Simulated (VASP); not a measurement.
# Al3V (I4/mmm) in VASP: reference runs, part 2 of 2

VASP 6.6.1.

**3. Single point, PBE, collinear spin, ferromagnetic start (atoms moved at random, drawn with an rms of 0.05 Å)**

INCAR reads:

```
PREC = Accurate
ENCUT = 520
EDIFF = 1E-7
ISMEAR = -1
SIGMA = 0.05
LREAL = F
LASPH = T
NELM = 120
ALGO = Normal
ISIF = 2
LWAVE = F
LCHARG = T
ISPIN = 2
MAGMOM = 2 0 0 0
LORBIT = 11
LMAXMIX = 4
GGA = PE
LELF = T
LVHAR = T
NBANDS = 23
```

KPOINTS reads:

```
regular mesh
0
Gamma
  10 10 10
```

POSCAR reads:

```
Al3V
1.0
   -1.8707112942      1.8707112942      4.1189881939
    1.8707112942     -1.8707112942      4.1189881939
    1.8707112942      1.8707112942     -4.1189881939
V Al
1 3
Direct
   -0.0115150000     -0.0089010000     -0.0032930000
    0.2329320000      0.7319940000      0.4775630000
    0.7442410000      0.2421900000      0.4996450000
    0.5084530000      0.4953150000      0.0072150000
```

Potentials or basis: VASP PAW PBE potentials, release 64 (V_sv, Al).

Command:

```bash
$ cat potpaw_PBE.64/V_sv/POTCAR potpaw_PBE.64/Al/POTCAR > POTCAR
$ mpirun -np 1 vasp_std > vasp.out
```

OUTCAR:

```text
PREC = Accurate
   ENCUT = 520
   EDIFF = 1E-7
   ISMEAR = -1
   LREAL = F
   LASPH = T
   NELM = 120
   ISIF = 2
   ISPIN = 2
   LORBIT = 11
   GGA = PE

 ion  position               nearest neighbor table
   1  0.988  0.991  0.997-   4 2.60   4 2.62   4 2.67   4 2.69   2 2.75   2 2.77   3 2.77   3 2.77
                             3 2.78   2 2.79   3 2.80   2 2.82
   2  0.233  0.732  0.478-   3 2.59   3 2.64   3 2.65   4 2.70   3 2.70   1 2.75   1 2.77   1 2.79
                             4 2.79   4 2.81   1 2.82   4 2.83
   3  0.744  0.242  0.500-   2 2.59   2 2.64   2 2.65   2 2.70   4 2.75   4 2.76   1 2.77   1 2.77
                             1 2.78   4 2.79   1 2.80   4 2.84
   4  0.508  0.495  0.007-   1 2.60   1 2.62   1 2.67   1 2.69   2 2.70   3 2.75   3 2.76   3 2.79
                             2 2.79   2 2.81   2 2.83   3 2.84

  LATTYP: Found a body centered tetragonal cell.
 ALAT       =     3.7414225884
 C/A-ratio  =     2.2018299706

  Lattice vectors:

 A1 = (  -1.8707112942,   1.8707112942,   4.1189881939)
 A2 = (   1.8707112942,  -1.8707112942,   4.1189881939)
 A3 = (   1.8707112942,   1.8707112942,  -4.1189881939)

Analysis of symmetry for initial positions (statically):
=====================================================================
 Subroutine PRICEL returns:
 Original cell was already a primitive cell.

 Routine SETGRP: Setting up the symmetry group for a
 body centered tetragonal supercell.

 Subroutine GETGRP returns: Found  1 space group operations
 (whereof  1 operations were pure point group operations)
 out of a pool of 16 trial point group operations.

The static configuration has the point symmetry C_1 .

Analysis of symmetry for dynamics (positions and initial velocities):
=====================================================================
 Subroutine PRICEL returns:
 Original cell was already a primitive cell.

 Routine SETGRP: Setting up the symmetry group for a
 body centered tetragonal supercell.

 Subroutine GETGRP returns: Found  1 space group operations
[... 167 lines left out ...]
  free energy    TOTEN  =       -21.33828891 eV

  energy without entropy =      -21.33134069  energy(sigma->0) =      -21.33481480

 E-fermi :   9.2432     XC(G=0): -11.1387

 val. band max:        9.2376408463   @ k =  -0.2000  -0.2000   0.2000
 cond. band min:       9.2640323269   @ k =  -0.3000   0.5000   0.4000
 fundamental gap:      0.0263914806
 Fermi energy:         9.2431830969

 spin component 1

 k-point     1 :       0.0000    0.0000    0.0000
  band No.  band energies     occupation
      1     -54.6908      1.00000
      2     -28.6286      1.00000
      3     -28.6284      1.00000
      4     -28.4422      1.00000
      5      -1.6628      1.00000
      6       6.1110      1.00000
[... 613 lines left out ...]
     22      19.1295      0.00000
     23      20.0785      0.00000

 [... further k-points ...]

 spin component 2

 k-point     1 :       0.0000    0.0000    0.0000
  band No.  band energies     occupation
      1     -54.6908      1.00000
      2     -28.6286      1.00000
      3     -28.6284      1.00000
      4     -28.4422      1.00000
      5      -1.6628      1.00000
      6       6.1110      1.00000
[... 613 lines left out ...]
     22      19.1295      0.00000
     23      20.0785      0.00000

 [... further k-points ...]
[... 5 lines left out ...]
  --------------------------------------------------------------------------------------
  -------------------------------------------------------------------------------------
  Total        1.1061117      1.0798090      1.1905887      0.0349491      0.1885046     -0.1460602
  in kB       30.7358696     30.0049888     33.0832578      0.9711412      5.2380370     -4.0586191
  external PRESSURE =      31.2747054 kB  Pullay stress =       0.0000000 kB

 VOLUME and BASIS-vectors are now :
 -----------------------------------------------------------------------------
  energy-cutoff  :      520.00
  volume of cell :       57.66
      direct lattice vectors                 reciprocal lattice vectors
    -1.870711294  1.870711294  4.118988194     0.000000000  0.267278014  0.121389035
     1.870711294 -1.870711294  4.118988194     0.267278014  0.000000000  0.121389035
     1.870711294  1.870711294 -4.118988194     0.267278014  0.267278014  0.000000000

 POSITION                                       TOTAL-FORCE (eV/Angst)
 -----------------------------------------------------------------------------------
      1.86944      1.85966      4.04846        -0.148346      0.238071      0.124508
      1.82698     -0.04022      2.00744         0.357145      0.457638      0.064622
     -0.00450      1.87388      2.00507        -0.235438     -0.241275      0.060843
     -0.01108      0.03807      4.10479         0.026639     -0.454434     -0.249974
 -----------------------------------------------------------------------------------
    total drift:                               -0.000028      0.000195      0.000231

  FREE ENERGIE OF THE ION-ELECTRON SYSTEM (eV)
  ---------------------------------------------------
  free  energy   TOTEN  =       -21.3382889053 eV

  energy  without entropy=      -21.3313406927  energy(sigma->0) =      -21.33481480

 total charge

# of ion       s       p       d       tot
------------------------------------------
    1        2.222   6.165   3.188  11.575
    2        0.403   0.429   0.000   0.832
    3        0.402   0.429   0.000   0.831
    4        0.436   0.394   0.000   0.831
--------------------------------------------------
tot          3.463   7.417   3.188  14.069

 magnetization (x)

# of ion       s       p       d       tot
------------------------------------------
    1       -0.000  -0.000  -0.000  -0.000
    2       -0.000   0.000   0.000  -0.000
    3       -0.000   0.000   0.000  -0.000
    4       -0.000   0.000   0.000   0.000
--------------------------------------------------
tot         -0.000   0.000  -0.000  -0.000
```

stdout:

```text
POSCAR found type information on POSCAR V Al
 POSCAR found :  2 types and       4 ions
 scaLAPACK will be used
 LDA part: xc-table for (Slater+PW92), standard interpolation
 POSCAR, INCAR and KPOINTS ok, starting setup
 FFT: planning ... GRIDC
 FFT: planning ... GRID_SOFT
 FFT: planning ... GRID
 WAVECAR not read
 entering main loop
```

Run time: 15 min. Hardware: 1 thread of Intel Xeon Platinum 8488C (Sapphire Rapids), shared host; peak memory 0.97 GiB.

Results:

| Item | Value |
| --- | --- |
| Free energy | -21.3383 eV |
| Pressure | 3.1 GPa |
| Largest force | 0.584 eV/Å |
| Band gap on the k mesh | none (metal or under the smearing width) |
| Net moment | 0.00 μB per cell |
| Valence electrons inside the program's atomic spheres | V 11.57; Al 0.83 |

Forces on the atoms (eV/Å):
```
V   -0.148  0.238  0.125
Al   0.357  0.458  0.065
Al  -0.235 -0.241  0.061
Al   0.027 -0.454 -0.250
```

Levels at points of the mesh, in eV from the Fermi level:
Spin up:
```tsv
k point	band 8	band 9	band 10	band 11	band 12	band 13	band 14	band 15
(0.00, 0.00, 0.00)	-2.05	-1.77	-1.76	-0.04	1.40	1.40	1.83	2.71
(0.50, 0.00, 0.00)	-3.27	-1.70	-0.80	-0.22	0.89	1.92	1.95	2.90
(0.00, 0.50, 0.00)	-3.26	-1.64	-0.85	-0.22	0.88	1.71	1.96	2.96
(0.00, 0.50, 0.50)	-3.26	-1.65	-0.86	-0.22	0.89	1.69	1.96	2.96
(0.50, 0.00, 0.50)	-3.27	-1.68	-0.81	-0.23	0.89	1.89	1.96	2.91
(0.50, 0.50, 0.00)	-4.29	-3.28	-2.66	-1.50	0.93	0.97	2.03	2.46
(0.00, 0.00, 0.50)	-4.29	-3.28	-2.65	-1.50	0.93	0.97	2.03	2.47
(0.50, 0.50, 0.50)	-1.37	-1.36	-0.81	-0.06	-0.06	0.08	2.48	4.37
```
Spin down:
```tsv
k point	band 8	band 9	band 10	band 11	band 12	band 13	band 14	band 15
(0.00, 0.00, 0.00)	-2.05	-1.77	-1.76	-0.04	1.40	1.40	1.83	2.71
(0.50, 0.00, 0.00)	-3.27	-1.70	-0.80	-0.22	0.89	1.92	1.95	2.90
(0.00, 0.50, 0.00)	-3.26	-1.64	-0.85	-0.22	0.88	1.71	1.96	2.96
(0.00, 0.50, 0.50)	-3.26	-1.65	-0.86	-0.22	0.89	1.69	1.96	2.96
(0.50, 0.00, 0.50)	-3.27	-1.68	-0.81	-0.23	0.89	1.89	1.96	2.91
(0.50, 0.50, 0.00)	-4.29	-3.28	-2.66	-1.50	0.93	0.97	2.03	2.46
(0.00, 0.00, 0.50)	-4.29	-3.28	-2.65	-1.50	0.93	0.97	2.03	2.47
(0.50, 0.50, 0.50)	-1.37	-1.36	-0.81	-0.06	-0.06	0.08	2.48	4.37
```
